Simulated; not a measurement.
# ZrO2 (Pca2_1): settings compared

One crystal, ZrO2, is run at these levels: PBE, PBE+D4, RPBE+D3(BJ); tasks: single point, relaxation of cell and atoms.

Everything below comes from runs of the program. Logs are shortened: lines on timing, memory, paths and dates and some standing lists are left out, and cuts for length are marked.

### 1 The crystal as given

Symmetry: Pca2_1, No. 29, orthorhombic system. The conventional cell has a = 5.260 Å, b = 5.068 Å, c = 5.077 Å, α = 90.00°, β = 90.00°, γ = 90.00°. Zr (site symmetry 1) is surrounded by 7 O at 2.05 to 2.26 Å. Around O (site symmetry 1) lie 4 Zr at 2.11 to 2.26 Å. Around O (site symmetry 1) lie 3 Zr at 2.05 to 2.15 Å.

Measurements of this composition are mostly on another form, of space group No. 14.

### 2 Single point, PBE

The input, input.yaml:

```yaml
crystal:
  lattice:
    - [5.26, 0.0, 0.0]
    - [0.0, 5.068, 0.0]
    - [0.0, 0.0, 5.077]
  atoms:
    - { symbol: Zr, position: [0.53, 0.733, 0.25] }
    - { symbol: Zr, position: [0.47, 0.267, 0.75] }
    - { symbol: Zr, position: [0.03, 0.267, 0.25] }
    - { symbol: Zr, position: [0.97, 0.733, 0.75] }
    - { symbol: O, position: [0.729, 0.463, 0.5] }
    - { symbol: O, position: [0.271, 0.537, 0.0] }
    - { symbol: O, position: [0.229, 0.537, 0.5] }
    - { symbol: O, position: [0.771, 0.463, 0.0] }
    - { symbol: O, position: [0.861, 0.932, 0.394] }
    - { symbol: O, position: [0.139, 0.068, 0.894] }
    - { symbol: O, position: [0.361, 0.068, 0.394] }
    - { symbol: O, position: [0.639, 0.932, 0.894] }
hamiltonian:
  xc: pbe
  pseudopotentials: { kind: paw }
kpoints:
  mp_grid: { grid: [5, 5, 5] }
scf:
  occupations: { method: gaussian, width: 0.011 }
output:
  forces: true
  stress: true
  eigenvalues: true
```

Potentials or basis: built-in PAW.

Launch:

```bash
$ dft run input.yaml --threads 4 --pin off --max-ram 11264MiB --backend cpu --events-out ev --progress --plain --runs-dir out
```

Output:

```text
Warning: RAYON_NUM_THREADS=4 ignored (pool sized by the plan → 4); use --threads N
Engine: dft, aarch64-unknown-linux-gnu
Pseudopotentials: kind: paw
Pseudopotential: Zr, paw, valence charge 12, recommended cutoff 420 eV (normal), Zr.paw
Pseudopotential: O, paw, valence charge 6, recommended cutoff 420 eV (normal), O.paw
Functional definition: PBE
  parameter kappa = 0.804
  parameter beta = 0.06672455060314922
  exchange = pbe_x(kappa = kappa, mu = beta*pi^2/3)
  correlation = pbe_c(beta = beta)
Crystal: 12 atoms, lattice volume = 135.341 Å³
Basis set: ecut = 420 eV, 2629 PW (Γ), exchange–correlation on 72×72×72 points (8 copies of the dense FFT grid, shifted against one another)
Bands: 60, of which v1, the nominal top of the filled ones, is band 48 counted from 1 (47 counted from 0)
Symmetry: 4 space group operations
Space group: Pca21 (ITA 29), of the structure as read, at distance tolerance 5.1e-5 Å
k-points: 27 of 125 (time reversal used)
Non-local potential: Zr, projectors of the file, l = 0: 3, l = 1: 2, l = 2: 2, l = 3: 2
Non-local potential: O, projectors of the file, l = 0: 2, l = 1: 2, l = 2: 1
PAW form: soft (Blöchl's): semilocal exchange-correlation on the pseudo side does not see the compensation charge
PAW one-centre angular grid: Zr, 590 points (default); XC on 64 Gauss nodes
PAW one-centre angular grid: O, 110 points (default); XC on 64 Gauss nodes
Initial density: superposition of atomic densities (neutral atoms: chi_scale 0, normalization atom), corrected by the library's trained network
Initial wavefunctions: pseudopotential atomic-orbital guess
Functional: x = pbe(κ = 0.804, μ = 0.2195149727645171), c = pbe(β = 0.06672455060314922)
SCF iter   1: F=—  HF=-21295.764183 eV  |F-HF|=—  |Δ(HF+E_count)|=         —  Δρ=4.30e-3  dr2=2.09e-2  ethr=1.77e-3  ⟨swp⟩=5.1  Hψ=6000  notcnv=0  defer=4
preconditioner: auto → Resta (q_TF=auto, 2.577 Å⁻¹)  ε∞=4.2  [insulator: Δε(μ)=3.936 eV  Ē_g=16.701 eV  σ=0.011 eV  W_gap=1.00  n_scr=32 (ndim 8)  ℏωp=29.9 eV  f_vac=0.004  D(μ)=0.00/eV (n_scr^D=0)  ε∞_Penn≈4.2]
SCF iter   2: F=—  HF=-21295.761188 eV  |F-HF|=—  |Δ(HF+E_count)|=   3.00e-3  Δρ=2.24e-3  dr2=2.48e-3  ethr=2.18e-5  ⟨swp⟩=2.2  Hψ=3231  notcnv=0  defer=149
SCF iter   3: F=—  HF=-21295.761431 eV  |F-HF|=—  |Δ(HF+E_count)|=   2.43e-4  Δρ=1.07e-3  dr2=7.90e-4  ethr=2.58e-6  ⟨swp⟩=2.0  Hψ=2354  notcnv=0  defer=68
automatic band count: iteration 3 solves 57 bands in place of 60: the levels show a gap, and the empty bands left out lie too high to hold charge; the band table lists the bands solved (type scf.n_extra_bands for more)
SCF iter   4: F=—  HF=-21295.761680 eV  |F-HF|=—  |Δ(HF+E_count)|=   2.49e-4  Δρ=4.79e-4  dr2=1.59e-4  ethr=8.22e-7  ⟨swp⟩=2.1  Hψ=2531  notcnv=0  defer=68
SCF iter   5: F=—  HF=-21295.761731 eV  |F-HF|=—  |Δ(HF+E_count)|=   5.08e-5  Δρ=1.02e-4  dr2=8.12e-6  ethr=1.65e-7  ⟨swp⟩=2.0  Hψ=2129  notcnv=0  defer=68
SCF iter   6: F=—  HF=-21295.761598 eV  |F-HF|=—  |Δ(HF+E_count)|=   1.33e-4  Δρ=2.11e-5  dr2=4.40e-7  ethr=8.46e-9  ⟨swp⟩=2.5  Hψ=2620  notcnv=0  defer=68
SCF iter   7: F=-21295.761598 eV  HF=-21295.761598 eV  |F-HF|=1.19e-8  |Δ(HF+E_count)|=   2.62e-8  Δρ=3.70e-6  dr2=8.77e-9  ethr=1.04e-10  ⟨swp⟩=8.8  Hψ=6073  notcnv=0
SCF 1 converged in 7 iterations: F = -21295.761598 eV  dr2 = 8.77e-9
SCF converged after 7 iterations
Free energy (F): -21295.761598 eV
Harris-Foulkes:  -21295.761598 eV  (|F-HF|=1.19e-8)
Internal energy: -21295.761598 eV  (E = F + TS)
E sigma→0 (E₀):  -21295.761598 eV
Fermi energy:    13.233880 eV
--- Per-component energies (eV) ---
  E_band       = -295.617948
  E_kinetic    = 2753.577226
  E_local      = -4732.642660  (includes V_loc(G=0)·N_el)
  E_nonlocal   = 685.914338
  E_hartree    = 1564.949673
  E_xc         = -1248.127985
  E_vxc        = -1531.631015  (∫ρ·V_xc dr)
  E_paw        = -13076.177482  (= ΣΔE_a)
  E_vpaw       = -600.755982  (= ΣTr[D̂ρ^β])
  E_aug_tail   = 0.019881  (compensation charges beyond the density's cutoff)
  E_ewald      = -7243.274588
  E_smearing   = -0.000000  (= −TS)
  E_closure    = 0.000000  (closes the sum)
  Σ components = -21295.761598   (vs F -21295.761598, Δ=0.00e0)
--- Forces (eV/Å), atoms counted from 1 ---
  atom   1  Zr     0.00426543     0.18067121     0.15155611
  atom   2  Zr    -0.00426543    -0.18067121     0.15155611
  atom   3  Zr     0.00426543    -0.18067121     0.15155611
  atom   4  Zr    -0.00426543     0.18067121     0.15155611
  atom   5  O      0.07483171    -0.00077075    -0.11857943
  atom   6  O     -0.07483171     0.00077075    -0.11857943
  atom   7  O      0.07483171     0.00077075    -0.11857943
  atom   8  O     -0.07483171    -0.00077075    -0.11857943
  atom   9  O      0.19085250     0.12610869    -0.03296367
  atom  10  O     -0.19085250    -0.12610869    -0.03296367
  atom  11  O      0.19085250    -0.12610869    -0.03296367
  atom  12  O     -0.19085250     0.12610869    -0.03296367
  max |Σ_I F_I| component: 5.20e-5 eV/Å
--- Stress (GPa, compression-positive) ---
        6.696724       0.000000       0.000000
        0.000000       5.376873       0.000000
        0.000000       0.000000       6.462763
  P = ⅓ Tr σ = 6.1788 GPa (61.788 kbar)
--- Band table (eV; the first three rows and the last of 27) ---
  k-point 0: bands = ["-36.3172", "-36.2550", "-36.2538", "-36.2500", "-14.9393", "-14.9305", "-14.9157", "-14.4939", "-14.4193", "-14.3970", "-14.3808", "-14.3605", "-14.3370", "-14.2095", "-14.1926", "-14.1813", "-6.4863", "-5.3830", "-5.2484", "-5.2323", "-4.4482", "-4.4431", "-4.4041", "-4.2124", "6.0474", "6.1643", "6.2772", "6.6287", "6.8169", "6.8640", "8.2872", "8.2955", "8.3937", "8.5092", "8.8116", "8.9276", "9.2596", "9.2632", "9.3881", "9.7431", "9.9090", "10.0639", "10.1767", "10.3534", "10.5008", "10.9906", "11.1509", "11.2907", "15.6849", "15.7233", "15.9244", "16.2309", "16.2615", "16.4693", "16.7172", "16.9998", "17.2028"]
  k-point 1: bands = ["-36.3108", "-36.2564", "-36.2549", "-36.2539", "-14.8853", "-14.8843", "-14.8833", "-14.5477", "-14.4300", "-14.4095", "-14.4003", "-14.3619", "-14.3142", "-14.2441", "-14.2254", "-14.2081", "-6.3104", "-5.3593", "-5.2503", "-5.2011", "-4.5723", "-4.4458", "-4.4114", "-4.2865", "6.1785", "6.2292", "6.4556", "6.7194", "6.9078", "7.2527", "8.0019", "8.0930", "8.2872", "8.4761", "8.5781", "9.0210", "9.0647", "9.1950", "9.2974", "9.7709", "9.9273", "10.0191", "10.2125", "10.3933", "10.4001", "10.9441", "11.0948", "11.1968", "15.5236", "15.6850", "15.8768", "16.1235", "16.4223", "16.5749", "16.7098", "16.7538", "17.4075"]
  k-point 2: bands = ["-36.2940", "-36.2732", "-36.2545", "-36.2542", "-14.7939", "-14.7718", "-14.7509", "-14.6695", "-14.5398", "-14.4720", "-14.3877", "-14.3820", "-14.2964", "-14.2804", "-14.2641", "-14.2444", "-5.8614", "-5.3636", "-5.3073", "-5.2656", "-4.6624", "-4.4765", "-4.4396", "-4.4272", "6.3031", "6.5369", "6.9888", "7.0610", "7.3821", "7.5095", "7.5862", "7.6097", "7.7625", "8.4573", "8.5188", "8.7089", "9.0150", "9.2361", "9.3453", "9.3534", "9.3689", "9.8490", "10.3376", "10.4355", "10.7875", "10.9412", "11.0216", "11.0591", "15.3208", "15.4824", "15.7536", "15.9163", "16.6836", "16.6982", "16.7189", "16.8088", "17.7083"]
  k-point 26: bands = ["-36.2762", "-36.2701", "-36.2658", "-36.2635", "-14.9057", "-14.8877", "-14.8660", "-14.8340", "-14.3672", "-14.3414", "-14.3126", "-14.2959", "-14.2734", "-14.2595", "-14.2445", "-14.2337", "-5.6788", "-5.5690", "-5.5011", "-5.4756", "-4.4738", "-4.4150", "-4.3966", "-4.3188", "6.9079", "7.0953", "7.1497", "7.1953", "7.3043", "7.3684", "7.4797", "7.5955", "8.3015", "8.5331", "8.6872", "8.7491", "9.0060", "9.1164", "9.2779", "9.5105", "9.6760", "9.7799", "9.8077", "10.0057", "10.2711", "10.4832", "10.5292", "10.6950", "15.2059", "15.4535", "15.4749", "15.7092", "16.2246", "16.3635", "16.4791", "16.6663", "17.1363"]
```

It took 5.1 s on 4 threads of Arm Neoverse V2, shared host; peak memory 0.52 GiB.

What came out:

| Quantity | Value |
| --- | --- |
| Free energy | -21295.7616 eV |
| Pressure | 6.2 GPa |
| Largest force | 0.236 eV/Å |
| Band gap on the k mesh | 3.89 eV, indirect (least direct gap 4.08 eV) |

Forces on the atoms (eV/Å):
```
Zr   0.004  0.181  0.152
Zr  -0.004 -0.181  0.152
Zr   0.004 -0.181  0.152
Zr  -0.004  0.181  0.152
O    0.075 -0.001 -0.119
O   -0.075  0.001 -0.119
O    0.075  0.001 -0.119
O   -0.075 -0.001 -0.119
O    0.191  0.126 -0.033
O   -0.191 -0.126 -0.033
O    0.191 -0.126 -0.033
O   -0.191  0.126 -0.033
```

Caveat: odd divisions of the mesh miss points on the zone boundary, where band edges often lie, so the gap on the mesh can be too wide; the pressure holds a Pulay correction of +0.7 GPa for the finite cutoff. A k mesh can miss the band edges.

### 3 Relaxation of cell and atoms, PBE+D4

Changes to input.yaml since step 2:

```diff
@@ -21,2 +21,3 @@
   pseudopotentials: { kind: paw }
+  dispersion: d4
 kpoints:
@@ -24,3 +25,3 @@
 scf:
-  occupations: { method: gaussian, width: 0.011 }
+  occupations: { method: fermi_dirac, width: 0.05 }
 output:
@@ -29 +30,9 @@
   eigenvalues: true
+  write_density: true
+  write_potential: true
+  elf: true
+  volumetric_format: npy
+relax:
+  f_tol: 0.01
+  max_steps: 40
+  cell: { stress_tol: 0.05 }
```

Potentials or basis: built-in PAW.

Launch:

```bash
$ dft run input.yaml --threads 4 --pin off --max-ram 11264MiB --backend cpu --events-out ev --progress --plain --runs-dir out
```

Output:

```text
Warning: RAYON_NUM_THREADS=4 ignored (pool sized by the plan → 4); use --threads N
[... 9 set-up lines as earlier in the session ...]
Crystal: 12 atoms, lattice volume = 135.341 Å³
[... 158 lines left out ...]
--- Relaxed structure (7 steps of the walk, 7 accepted, 2 SCFs on fresh bases) ---
  F+E_penalty+E_count = -21298.28650327 eV   max|allowed force component| = 4.803e-4 eV/Å   (the final SCF, on the basis selected at the relaxed cell)
  cell:  # Å, volume = 136.7490 Å³
    - [5.288913880459689, 0.0, 0.0]
    - [0.0, 5.07195959668138, 0.0]
    - [0.0, 0.0, 5.097789969885009]
  atoms:
    - { symbol: Zr, position: [0.5307787926860575, 0.7335162685666471, 0.2518027620684709] }
    - { symbol: Zr, position: [0.4692212073139424, 0.2664837314333527, 0.7518027620684709] }
    - { symbol: Zr, position: [0.030778792686057533, 0.2664837314333527, 0.2518027620684709] }
    - { symbol: Zr, position: [0.9692212073139426, 0.7335162685666471, 0.7518027620684709] }
    - { symbol: O, position: [0.7294317448343918, 0.4629897510164098, 0.4997532923386521] }
    - { symbol: O, position: [0.2705682551656081, 0.53701024898359, -0.00024670766134774776] }
    - { symbol: O, position: [0.22943174483439185, 0.53701024898359, 0.4997532923386521] }
    - { symbol: O, position: [0.7705682551656081, 0.4629897510164098, -0.00024670766134774776] }
    - { symbol: O, position: [0.8663900688164441, 0.9318677041404364, 0.3924439455928768] }
    - { symbol: O, position: [0.13360993118355607, 0.06813229585956349, 0.8924439455928768] }
    - { symbol: O, position: [0.36639006881644376, 0.06813229585956349, 0.3924439455928768] }
    - { symbol: O, position: [0.6336099311835559, 0.9318677041404364, 0.8924439455928768] }
```

rho_z.tsv:

```text
# z_ang	rho[e/angstrom^3]
# format = dft-planar-average/11
# lattice	5.288913880	0.000000000	0.000000000
# lattice	0.000000000	5.071959597	0.000000000
# lattice	0.000000000	0.000000000	5.097789970
# sites	12
# site	40	2.807243324	3.720364878	1.283637595
# site	40	2.481670556	1.351594719	3.832532580
# site	40	0.162786384	1.351594719	1.283637595
# site	40	5.126127497	3.720364878	3.832532580
# site	8	3.857901680	2.348265311	2.547637321
# site	8	1.431012200	2.723694286	-0.001257664
# site	8	1.213444740	2.723694286	2.547637321
# site	8	4.075469141	2.348265311	-0.001257664
# site	8	4.582262461	4.726395345	2.000596810
# site	8	0.706651420	0.345564252	4.549491795
# site	8	1.937805521	0.345564252	2.000596810
# site	8	3.351108360	4.726395345	4.549491795
0.000000	7.582519e-1
0.141605	6.586003e-1
0.283211	5.408402e-1
0.424816	4.380373e-1
0.566421	3.976252e-1
0.708026	4.342160e-1
[... 28 lines left out ...]
4.814579	8.791557e-1
4.956185	8.332882e-1
```

Run time: 68 s. Hardware: 4 threads of Arm Neoverse V1, shared host; peak memory 0.56 GiB.

Results:

```
Free energy                            : -21298.2865 eV
Relaxed volume                         : 11.40 Å³/atom
Relaxed cell                           : a = 5.289 Å, b = 5.072 Å, c = 5.098 Å, α = 90.00°, β = 90.00°, γ = 90.00°
Space group after relaxing (to 0.05 Å) : Pca2_1 (No. 29)
Energy gained by relaxing              : 2.3 meV/atom
Ionic steps                            : 9
Pressure after relaxing                : 0.0 GPa
Band gap on the k mesh                 : 3.90 eV, indirect (least direct gap 4.08 eV)
```

The path:
| step | energy change (eV) | largest force (eV/Å) | volume (Å³) |
| --- | --- | --- | --- |
| 1 | 0.0000 | 0.2457 | 135.34 |
| 2 | -0.0151 | 0.0975 | 137.05 |
| 3 | -0.0190 | 0.0748 | 136.90 |
| 4 | -0.0205 | 0.0969 | 136.64 |
| 5 | -0.0219 | 0.0121 | 136.65 |
| 6 | -0.0217 | 0.0061 | 136.70 |
| 7 | -0.0279 | 0.0062 | 136.70 |
| 8 | -0.0277 | 0.0005 | 136.75 |
| 9 | -0.0279 | 0.0005 | 136.75 |

Final structure:
```
CELL_PARAMETERS angstrom
5.28891 0.00000 0.00000
0.00000 5.07196 0.00000
0.00000 0.00000 5.09779
ATOMIC_POSITIONS crystal
Zr 0.53078 0.73352 0.25180
Zr 0.46922 0.26648 0.75180
Zr 0.03078 0.26648 0.25180
Zr 0.96922 0.73352 0.75180
O 0.72943 0.46299 0.49975
O 0.27057 0.53701 0.99975
O 0.22943 0.53701 0.49975
O 0.77057 0.46299 0.99975
O 0.86639 0.93187 0.39244
O 0.13361 0.06813 0.89244
O 0.36639 0.06813 0.39244
O 0.63361 0.93187 0.89244
```

Caveat: odd divisions of the mesh miss points on the zone boundary, where band edges often lie, so the gap on the mesh can be too wide; the plane-wave basis is chosen anew once the cell has moved, so the energies of steps on either side of that aren't comparable; the pressure holds a Pulay correction of +0.7 GPa for the finite cutoff. Expect the measured gap to be larger: semilocal functionals such as PBE lack the derivative discontinuity.

### 4 Relaxation of cell and atoms, PBE, target pressure 20 GPa, at which the enthalpy is minimised

Changes to input.yaml since step 3:

```diff
@@ -21,5 +21,4 @@
   pseudopotentials: { kind: paw }
-  dispersion: d4
 kpoints:
-  mp_grid: { grid: [5, 5, 5] }
+  mp_grid: { grid: [4, 4, 4] }
 scf:
@@ -37,2 +36,2 @@
   max_steps: 40
-  cell: { stress_tol: 0.05 }
+  cell: { stress_tol: 0.05, p_target: 20.0 }
```

Launch:

```bash
$ dft run input.yaml --threads 4 --pin off --max-ram 11264MiB --backend cpu --events-out ev --progress --plain --runs-dir out
```

It took 53 s on 4 threads of Arm Neoverse V2, shared host; peak memory 0.55 GiB.

Results (log left out):

```
Free energy                                            : -21295.1271 eV
Relaxed volume                                         : 10.59 Å³/atom
Relaxed cell                                           : a = 5.189 Å, b = 4.958 Å, c = 4.937 Å, α = 90.00°, β = 90.00°, γ = 90.00°
Space group after relaxing (to 0.05 Å)                 : Pca2_1 (No. 29)
Energy change on relaxing (the enthalpy is what falls) : +52.8 meV/atom
Ionic steps                                            : 10
Pressure after relaxing                                : 20.0 GPa
Band gap on the k mesh                                 : 4.05 eV, direct
```

Step by step:
| step | energy change (eV) | largest force (eV/Å) | volume (Å³) |
| --- | --- | --- | --- |
| 1 | 0.0000 | 0.2358 | 135.34 |
| 2 | 0.8520 | 0.2744 | 126.04 |
| 3 | 0.4760 | 0.1962 | 128.62 |
| 4 | 0.5709 | 0.8692 | 127.66 |
| 5 | 0.5589 | 0.0816 | 127.45 |
| 6 | 0.5853 | 0.0133 | 127.21 |
| 7 | 0.5845 | 0.0019 | 127.22 |
| 8 | 0.6103 | 0.0024 | 127.22 |
| 9 | 0.6333 | 0.0018 | 127.02 |
| 10 | 0.6341 | 0.0018 | 127.02 |

Final structure:
```
CELL_PARAMETERS angstrom
5.18912 0.00000 0.00000
0.00000 4.95827 0.00000
0.00000 0.00000 4.93690
ATOMIC_POSITIONS crystal
Zr 0.53260 0.73049 0.26286
Zr 0.46740 0.26951 0.76286
Zr 0.03260 0.26951 0.26286
Zr 0.96740 0.73049 0.76286
O 0.74284 0.45181 0.51215
O 0.25716 0.54819 0.01215
O 0.24284 0.54819 0.51215
O 0.75716 0.45181 0.01215
O 0.88357 0.91113 0.36899
O 0.11643 0.08887 0.86899
O 0.38357 0.08887 0.36899
O 0.61643 0.91113 0.86899
```

Levels at points of the mesh, in eV from the valence-band top:
| k point | band 44 | band 45 | band 46 | band 47 | band 48 | band 49 | band 50 | band 51 | band 52 | band 53 |
| --- | --- | --- | --- | --- | --- | --- | --- | --- | --- | --- |
| (0.00, 0.00, 0.00) | -0.78 | -0.53 | -0.14 | -0.08 | -0.05 | 4.74 | 4.81 | 4.84 | 5.39 | 5.47 |
| (0.00, 0.00, -0.50) | -0.88 | -0.30 | -0.30 | -0.30 | -0.30 | 4.50 | 4.50 | 4.97 | 4.97 | 5.89 |
| (0.00, -0.50, 0.00) | -0.76 | -0.70 | -0.21 | -0.16 | 0.00 | 4.05 | 4.59 | 4.72 | 5.14 | 5.62 |
| (0.00, -0.50, -0.50) | -1.23 | -1.00 | -1.00 | -0.42 | -0.42 | 4.31 | 4.31 | 4.74 | 4.74 | 5.63 |
| (-0.50, 0.00, 0.00) | -0.71 | -0.50 | -0.50 | -0.30 | -0.30 | 4.90 | 4.90 | 5.22 | 5.22 | 5.50 |
| (-0.50, 0.00, -0.50) | -1.25 | -0.72 | -0.72 | -0.72 | -0.72 | 5.03 | 5.03 | 5.03 | 5.03 | 5.75 |
| (-0.50, -0.50, 0.00) | -0.80 | -0.45 | -0.45 | -0.31 | -0.31 | 4.63 | 4.63 | 4.74 | 4.74 | 5.30 |
| (-0.50, -0.50, -0.50) | -1.35 | -0.72 | -0.72 | -0.72 | -0.72 | 4.58 | 4.58 | 4.58 | 4.58 | 5.48 |

Caveat: the plane-wave basis is chosen anew once the cell has moved, so the energies of steps on either side of that aren't comparable; the pressure holds a Pulay correction of +0.7 GPa for the finite cutoff. A k mesh can miss the band edges.

(Continued in part 2 of 2.)
